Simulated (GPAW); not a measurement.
Crystal: MgO2.

```
Mg O
1.0
     4.82861    0.00000    0.00000
     0.00000    4.82861    0.00000
     0.00000    0.00000    4.82861
Mg O
4 8
Direct
  0.00000 0.00000 0.00000
  0.50000 0.00000 0.50000
  0.50000 0.50000 0.00000
  0.00000 0.50000 0.50000
  0.58942 0.91058 0.08942
  0.91058 0.08942 0.58942
  0.08942 0.58942 0.91058
  0.41058 0.41058 0.41058
  0.58942 0.58942 0.58942
  0.91058 0.41058 0.08942
  0.08942 0.91058 0.41058
  0.41058 0.08942 0.91058
```

The cell is a database's computed one.

Base run:

```yaml
Program: GPAW 26.7.0
Functional: PBE
Potentials_or_basis: PAW data sets generated in the run's folder for this functional
Cutoff: 800 eV
Basis: pw
k_mesh: 4 × 4 × 4
Occupations: fermi-dirac, width 0.05 eV
Spin: no spin polarisation
```

Its results: band gap on the k mesh 3.99 eV, indirect (least direct gap 4.18 eV); pressure 5.5 GPa; largest force 0.089 eV/Å.

Question: The run is repeated on the same cell with these changes: potentials or basis from PAW data sets generated in the run's folder for this functional to SG15 ONCV 1.2; k mesh from 4 × 4 × 4 to 3 × 3 × 3. What comes out?

Answer: Band gap on the k mesh 3.98 eV, indirect (least direct gap 4.07 eV); pressure -16.3 GPa; largest force 0.145 eV/Å.

Caveats: some runs use coarse meshes; so large a pressure means that the cell lies far from this level's equilibrium, or that cutoff or potentials fall short (some runs); an odd mesh through Γ misses points on the zone boundary, where band edges often lie (some runs).

Wall times with 12 atoms in the input: PBE single point, 39 s on one thread of Arm Neoverse V2; PBE band structure, 7.7 min on one thread of Arm Neoverse V1. Each time covers all that its run computed. The hosts were shared, so the times are rough.
